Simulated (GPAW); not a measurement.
# CuO (Cccm) in GPAW: further runs

Runs on CuO. Level: PBE. Tasks: band structure.

All numbers are computed with GPAW 26.7.0; they aren't measurements. Logs are shortened: lines on timing, memory, paths and dates and some standing lists are left out, and cuts for length are marked. The log counts tension as positive stress, the text compression.

## Step 1: Starting point

Symmetry: Cccm, No. 66, orthorhombic system. The conventional cell has a = 3.982 Å, b = 4.307 Å, c = 5.156 Å, α = 90.00°, β = 90.00°, γ = 90.00°. Around Cu (site symmetry 2/m) lie 4 O at 1.95 Å. Around O (site symmetry 222) lie 4 Cu at 1.95 Å.

Measurements of this composition are mostly on another form, of space group No. 15.

## Step 2: Band structure, PBE

Input file run.py:

```python
from ase.dft.bandgap import bandgap
from ase.io import read, write
from ase.units import GPa
from gpaw import GPAW, PW

atoms = read('POSCAR')

calc = GPAW(mode=PW(800),
            xc='PBE',
            kpts={'size': (8, 8, 5), 'gamma': True},
            occupations={'name': 'fermi-dirac', 'width': 0.05},
            nbands=33,
            convergence={'density': 1e-05, 'energy': 1e-05},
            maxiter=150,
            txt='gpaw.txt')
atoms.calc = calc
energy = atoms.get_potential_energy()
forces = atoms.get_forces()
stress = atoms.get_stress()
calc.write('gs.gpw')
write('result.traj', atoms)
print(f'Energy: {energy:.6f} eV')
print('Forces (eV/A):')
print(forces.round(4))
print('Stress (GPa):', (stress / GPa).round(3))
print('Fermi level:', round(calc.get_fermi_level(), 4), 'eV')
print(f'Gap: {bandgap(calc)[0]:.4f} eV, direct: {bandgap(calc, direct=True)[0]:.4f} eV')

path = atoms.cell.bandpath('GXSRAZGYX1A1TY,ZT', npoints=60, eps=1e-4)
bs_calc = calc.fixed_density(kpts=path, symmetry='off', nbands=47,
                             convergence={'bands': 'CBM+6.0', 'eigenstates': 1e-6}, txt='bands.txt')
bs = bs_calc.band_structure()
bs.write('bs.json')
print(f'Gap on the path: {bandgap(bs_calc)[0]:.4f} eV')
```

Input file POSCAR:

```
CuO
1.0
    1.9909680000     -2.1535500000      0.0000000000
    1.9909680000      2.1535500000      0.0000000000
    0.0000000000      0.0000000000      5.1559280000
Cu O
2 2
Direct
    0.5000000000      0.0000000000      0.0000000000
    0.0000000000      0.5000000000      0.5000000000
    0.5000000000      0.5000000000      0.2500000000
    0.5000000000      0.5000000000      0.7500000000
```

Potentials or basis: GPAW PAW data sets (gpaw-data 1.2.1), pw.

On the command line:

```sh
> OMP_NUM_THREADS=1 python run.py
```

gpaw.txt:

```text
__  _  _
 | _ |_)|_||  |
 |__||  | ||/\| - 26.7.0

Input parameters:
  mode=PW(ecut=800.0),
  convergence={'density': 1e-05, 'energy': 1e-05},
  kpts=MonkhorstPack(size=(8, 8, 5), gamma=True),
  maxiter=150,
  nbands=33,
  occupations=Occupations(name='fermi-dirac', width=0.05),
  xc=XC(name='PBE')

Diagonalizing LCAO Hamiltonian
Converting LCAO to pw mode

         CO

          O

       Cu

Atoms  # Å, Bohr magnetons
|   | symbol |        x |         y |        z |    initial magnetic moments |
|---|--------|----------|-----------|----------|-----------------------------|
| 0 |     Cu | 0.995484 | -1.076775 | 0.000000 | ( 0.0000,  0.0000,  0.0000) |
| 1 |     Cu | 0.995484 |  1.076775 | 2.577964 | ( 0.0000,  0.0000,  0.0000) |
| 2 |      O | 1.990968 |  0.000000 | 1.288982 | ( 0.0000,  0.0000,  0.0000) |
| 3 |      O | 1.990968 |  0.000000 | 3.866946 | ( 0.0000,  0.0000,  0.0000) |

Unit cell  # Å
| periodic |        x |         y |        z |  lengths |    angles |
|----------|----------|-----------|----------|----------|-----------|
|      yes | 1.990968 | -2.153550 | 0.000000 | 2.932871 | 90.000000 |
|      yes | 1.990968 |  2.153550 | 0.000000 | 2.932871 | 90.000000 |
|      yes | 0.000000 |  0.000000 | 5.155928 | 5.155928 | 94.492917 |

Number of symmetries: 4
Symmetry operations  # r_c * U_cc + t_c -> r_c
|   | kind |            matrix            |
|---|------|------------------------------|
| 0 |  E   |  1, 0, 0,  0, 1, 0,  0, 0, 1 |
| 1 |  σ   |  1, 0, 0,  0, 1, 0,  0, 0,-1 |
| 2 |  C2  | -1, 0, 0,  0,-1, 0,  0, 0, 1 |
| 3 |  i   | -1, 0, 0,  0,-1, 0,  0, 0,-1 |

BZ-sampling:
  Number of BZ points: 320
  Number of IBZ points: 102

  Monkhorst-Pack size: [8, 8, 5]
  Monkhorst-Pack shift: [0.0625, 0.0625, 0.0]

K-points  # in reciprocal-cell coordinates
|     |                                coordinates |     weight |
|-----|--------------------------------------------|------------|
|   0 | (  0.00000000,   0.00000000,   0.00000000) | 0.00312500 |
|   1 | (  0.00000000,   0.00000000,   0.20000000) | 0.00625000 |
|   2 | (  0.00000000,   0.00000000,   0.40000000) | 0.00625000 |
|   3 | (  0.00000000,   0.12500000,   0.00000000) | 0.00625000 |
|   4 | (  0.00000000,   0.12500000,   0.20000000) | 0.01250000 |
|   5 | (  0.00000000,   0.12500000,   0.40000000) | 0.01250000 |
|   6 | (  0.00000000,   0.25000000,   0.00000000) | 0.00625000 |
|   7 | (  0.00000000,   0.25000000,   0.20000000) | 0.01250000 |
|   8 | (  0.00000000,   0.25000000,   0.40000000) | 0.01250000 |
|   9 | (  0.00000000,   0.37500000,   0.00000000) | 0.00625000 |
| ... |                                            |            |
| 101 | (  0.50000000,   0.50000000,   0.40000000) | 0.00625000 |

Plane wave coefficients: 2290
Cutoff: 800.0 eV

Spin-components: 1 (collinear spins)
Bands:           33
Projectors:      22
Spin-degeneracy: 2
Datatype:        complex128

Parallelization:
  kpt:    1
  domain: 1
  band:   1

Density:
  Valence electrons: 34.0
  Components: 1
  Grid points: [20 20 35]
  Charge: 0.0  # |e|

Potential:
  Grid points: [20 20 35]

species:
  Cu:
    name:    Copper
    Z:       29.0
    valence: 11
    core:    18
    charge:  0.0  # [|e|]
    compensation charges:
      type: gauss
      rc: 0.33  # [Å]
      lmax: 2
    cutoffs:
      filter: 2.06  # [Å]
      core: 2.43  # [Å]
    projectors
    | kind |    occ | energy [eV] | rcut [Å] |
    |------|--------|-------------|----------|
    |   4s |  1.000 |      -4.609 |    1.164 |
    |   4p |  0.000 |      -0.698 |    1.164 |
    |   3d | 10.000 |      -5.039 |    1.058 |
    |    s |        |      22.603 |    1.164 |
    |    p |        |      26.513 |    1.164 |
    |    d |        |      22.172 |    1.058 |

    Using partial waves for Cu as LCAO basis

  O:
    name:    Oxygen
    Z:       8.0
    valence: 6
    core:    2
    charge:  0.0  # [|e|]
    compensation charges:
      type: gauss
      rc: 0.21  # [Å]
      lmax: 2
    cutoffs:
      filter: 1.17  # [Å]
      core: 0.83  # [Å]
    projectors
    | kind |    occ | energy [eV] | rcut [Å] |
    |------|--------|-------------|----------|
    |   2s |  2.000 |     -23.961 |    0.688 |
    |   2p |  4.000 |      -9.029 |    0.598 |
    |    s |        |       3.251 |    0.688 |
    |    p |        |      18.182 |    0.598 |
    |    d |        |       0.000 |    0.619 |

    Using partial waves for O as LCAO basis

Reference energy: -94124.608285  # eV

eigensolver:
  PPCG
  Converge bands: occupied
  niter=2

density mixing:
  MSR1-Mixer
  Pratt-step length: 0.05
  Maximum mixing coefficient: 0.75
  Old densities: 10
  SVD Regularization: 0.005
  Good broyden scale: 1.0
  Trust region scale: 1.0
  Backstep threshold: 4.0
  History deletion threshold: 6.0
  Fourier metric: weight=20.0, sigma=0.015

occupation numbers:
  Fermi-Dirac:
    width: 0.0500  # eV

poisson solver:
  ecut: 6400.0  # eV

xc functional:
  name: PBE with 2 nearest neighbor stencil

convergence criteria:
- Maximum integral of absolute [dens]ity change: 1e-05 electrons / valence electron
- Maximum [total energy] change in last 3 cyles: 1e-05 eV / valence electron
- Maximum integral of absolute [eigenst]ate change: 4e-08 eV^2 / valence electron
maximum number of iterations: 150

SCF iterations
|iter     | |      energy | eigst |  dens |
|---------|-|-------------|-------|-------|
|iter:   1| |  -26.263000 | +0.21 |       |
|iter:   2| |  -23.630616 | -1.77 | -0.88 |
|iter:   3| |  -20.071996 | -1.17 | -0.98 |
|iter:   4| |  -20.031819 | -3.25 | -1.59 |
|iter:   5| |  -20.141371 | -2.83 | -1.72 |
|iter:   6| |  -19.999133 | -2.86 | -1.57 |
|iter:   7| |  -19.993964 | -3.69 | -2.33 |
|iter:   8| |  -19.993847 | -5.34 | -2.79 |
|iter:   9| |  -19.993855c| -5.94 | -3.17 |
|iter:  10| |  -19.993858c| -7.37 | -4.01 |
|iter:  11| |  -19.993857c| -8.05c| -4.50 |
|iter:  12| |  -19.993858c| -8.52c| -5.18c|

Converged in 12 steps
Energy contributions relative to reference atoms: (reference = -94124.608285)

Energy contributions:
  Kinetic:          -3.679515
  Coulomb:          -3.095259
  Zero:              0.639545
  External:          0.000000
  Xc:              -13.849596
  Entropy:          -0.018065
  Spinorbit:         0.000000
  ----------------------------
  Free energy:     -20.002890
  Extrapolated:    -19.993858

dipole moment: (-8.655744, 0.000001, -11.207711)  # |e|*Ang

Fermi level: 5.648
Eigenvalues  # (at kpt = [0.000, 0.000, 0.000])
| band index |      eig [eV] | occ [0-2] |
|------------|---------------|-----------|
|          0 |       -14.109 |     2.000 |
|        ... |               |           |
|          8 |         2.383 |     2.000 |
|          9 |         2.663 |     2.000 |
|         10 |         3.174 |     2.000 |
|         11 |         3.234 |     2.000 |
|         12 |         3.283 |     2.000 |
|         13 |         3.298 |     2.000 |
[... 8 lines left out ...]
|         22 |        20.149 |     0.000 |
|         23 |        20.267 |     0.000 |
|        ... |               |           |
|         32 |        29.938 |     0.000 |

No gap
No difference between direct/indirect transitions

Forces  # eV/Ang
|       x |       y |        z |
|---------|---------|----------|
| 0.00000 | 0.00000 |  0.00000 |  # Cu   0
| 0.00000 | 0.00000 |  0.00000 |  # Cu   1
| 0.00000 | 0.00000 | -0.00005 |  # O    2
| 0.00000 | 0.00000 |  0.00005 |  # O    3

Stress tensor  # eV/Ang^3
|         x |         y |         z |
|-----------|-----------|-----------|
| -0.022320 |  0.000001 |  0.000000 |
|  0.000001 | -0.017566 |  0.000000 |
|  0.000000 |  0.000000 | -0.024384 |

# Writing to gs.gpw (mode='')
```

Run time: 3.4 min. Hardware: 1 thread of Arm Neoverse V1, shared host; peak memory 0.49 GiB.

Results:

```
Free energy             : -20.0029 eV
Pressure                : 3.4 GPa
Band gap along the path : none (metal or under the smearing width)
```

Levels at the corners of the path, in eV from the Fermi level:
```tsv
point	band 14	band 15	band 16	band 17	band 18	band 19	band 20
Γ	-2.35	-2.29	-1.89	0.60	0.78	1.44	6.15
X	-2.32	-1.56	-1.24	-1.22	1.14	2.36	7.04
S	-1.87	-1.55	-1.50	0.24	0.48	3.72	5.94
R	-2.33	-1.99	-1.80	-0.14	0.69	4.36	5.93
A	-1.91	-1.43	-1.43	-0.47	-0.47	4.12	4.12
Z	-2.26	-1.54	-1.54	0.13	0.13	3.52	3.52
Γ	-2.35	-2.29	-1.89	0.60	0.78	1.44	6.15
Y	-2.31	-1.58	-1.21	-1.15	1.15	2.21	7.25
X1	-2.32	-1.56	-1.24	-1.22	1.14	2.36	7.04
A1	-1.91	-1.43	-1.43	-0.47	-0.47	4.12	4.12
T	-1.89	-1.40	-1.40	-0.48	-0.48	4.07	4.07
Y	-2.31	-1.58	-1.21	-1.15	1.15	2.21	7.25
Z	-2.26	-1.54	-1.54	0.13	0.13	3.52	3.52
T	-1.89	-1.40	-1.40	-0.48	-0.48	4.07	4.07
```

Caveat: with this Cu data set, volumes or pressures lay over 1.5 % or 2 GPa off other programs in two to four cells of ten; the run has no spin polarisation; semilocal functionals often make such compounds metallic where correlation or magnetic order opens a gap, which also shifts bond lengths.

## Step 3: Band structure, PBE

Edit run.py of step 2 so:

```diff
@@ -3,3 +3,5 @@
 from ase.units import GPa
-from gpaw import GPAW, PW
+from gpaw import GPAW, PW, setup_paths
+
+setup_paths.insert(0, '.')
```

POSCAR is that of step 2.

Potentials or basis: PAW data sets generated in the run's folder for this functional, pw.

On the command line:

```sh
> gpaw-setup -f PBE Cu O
> OMP_NUM_THREADS=1 python run.py
```

gpaw.txt:

```text
__  _  _
 | _ |_)|_||  |
 |__||  | ||/\| - 26.7.0

Input parameters:
  mode=PW(ecut=800.0),
  convergence={'density': 1e-05, 'energy': 1e-05},
  kpts=MonkhorstPack(size=(8, 8, 5), gamma=True),
  maxiter=150,
  nbands=33,
  occupations=Occupations(name='fermi-dirac', width=0.05),
  xc=XC(name='PBE')

Diagonalizing LCAO Hamiltonian
Converting LCAO to pw mode

         CO

          O

       Cu

Atoms  # Å, Bohr magnetons
|   | symbol |        x |         y |        z |    initial magnetic moments |
|---|--------|----------|-----------|----------|-----------------------------|
| 0 |     Cu | 0.995484 | -1.076775 | 0.000000 | ( 0.0000,  0.0000,  0.0000) |
| 1 |     Cu | 0.995484 |  1.076775 | 2.577964 | ( 0.0000,  0.0000,  0.0000) |
| 2 |      O | 1.990968 |  0.000000 | 1.288982 | ( 0.0000,  0.0000,  0.0000) |
| 3 |      O | 1.990968 |  0.000000 | 3.866946 | ( 0.0000,  0.0000,  0.0000) |

Unit cell  # Å
| periodic |        x |         y |        z |  lengths |    angles |
[... 163 lines left out ...]

Energy contributions:
  Kinetic:          -3.679801
  Coulomb:          -3.094974
  Zero:              0.639545
  External:          0.000000
  Xc:              -13.847964
  Entropy:          -0.018065
  Spinorbit:         0.000000
  ----------------------------
  Free energy:     -20.001259
  Extrapolated:    -19.992226

dipole moment: (-8.655744, 0.000001, -11.207711)  # |e|*Ang

Fermi level: 5.648
Eigenvalues  # (at kpt = [0.000, 0.000, 0.000])
| band index |      eig [eV] | occ [0-2] |
|------------|---------------|-----------|
|          0 |       -14.109 |     2.000 |
|        ... |               |           |
|          8 |         2.383 |     2.000 |
|          9 |         2.663 |     2.000 |
|         10 |         3.174 |     2.000 |
|         11 |         3.234 |     2.000 |
|         12 |         3.283 |     2.000 |
|         13 |         3.298 |     2.000 |
[... 8 lines left out ...]
|         22 |        20.149 |     0.000 |
|         23 |        20.267 |     0.000 |
|        ... |               |           |
|         32 |        29.938 |     0.000 |

No gap
No difference between direct/indirect transitions

Forces  # eV/Ang
|       x |       y |        z |
|---------|---------|----------|
| 0.00000 | 0.00000 |  0.00000 |  # Cu   0
| 0.00000 | 0.00000 |  0.00000 |  # Cu   1
| 0.00000 | 0.00000 | -0.00005 |  # O    2
| 0.00000 | 0.00000 |  0.00005 |  # O    3

Stress tensor  # eV/Ang^3
|         x |         y |         z |
|-----------|-----------|-----------|
| -0.022320 |  0.000001 |  0.000000 |
|  0.000001 | -0.017566 |  0.000000 |
|  0.000000 |  0.000000 | -0.024384 |

# Writing to gs.gpw (mode='')
```

It took 3.5 min on 1 thread of Arm Neoverse V1, shared host; peak memory 0.49 GiB.

What came out:

* Free energy: -20.0013 eV
* Pressure: 3.4 GPa
* Band gap along the path: none (metal or under the smearing width)

Stress tensor (GPa, compression positive):
```
3.58 0.00 0.00
0.00 2.81 0.00
0.00 0.00 3.91
```

Levels at the corners of the path, in eV from the Fermi level:
```
point  band 15  band 16  band 17  band 18  band 19  band 20
    Γ    -2.29    -1.89     0.60     0.78     1.44     6.15
    X    -1.56    -1.24    -1.22     1.14     2.36     7.04
    S    -1.55    -1.50     0.24     0.48     3.72     5.94
    R    -1.99    -1.80    -0.14     0.69     4.36     5.93
    A    -1.43    -1.43    -0.47    -0.47     4.12     4.12
    Z    -1.54    -1.54     0.13     0.13     3.52     3.52
    Γ    -2.29    -1.89     0.60     0.78     1.44     6.15
    Y    -1.58    -1.21    -1.15     1.15     2.21     7.25
   X1    -1.56    -1.24    -1.22     1.14     2.36     7.04
   A1    -1.43    -1.43    -0.47    -0.47     4.12     4.12
    T    -1.40    -1.40    -0.48    -0.48     4.07     4.07
    Y    -1.58    -1.21    -1.15     1.15     2.21     7.25
    Z    -1.54    -1.54     0.13     0.13     3.52     3.52
    T    -1.40    -1.40    -0.48    -0.48     4.07     4.07
```

Caveat: with this Cu data set, volumes or pressures lay over 1.5 % or 2 GPa off other programs in two to four cells of ten; the run has no spin polarisation; semilocal functionals often make such compounds metallic where correlation or magnetic order opens a gap, which also shifts bond lengths.
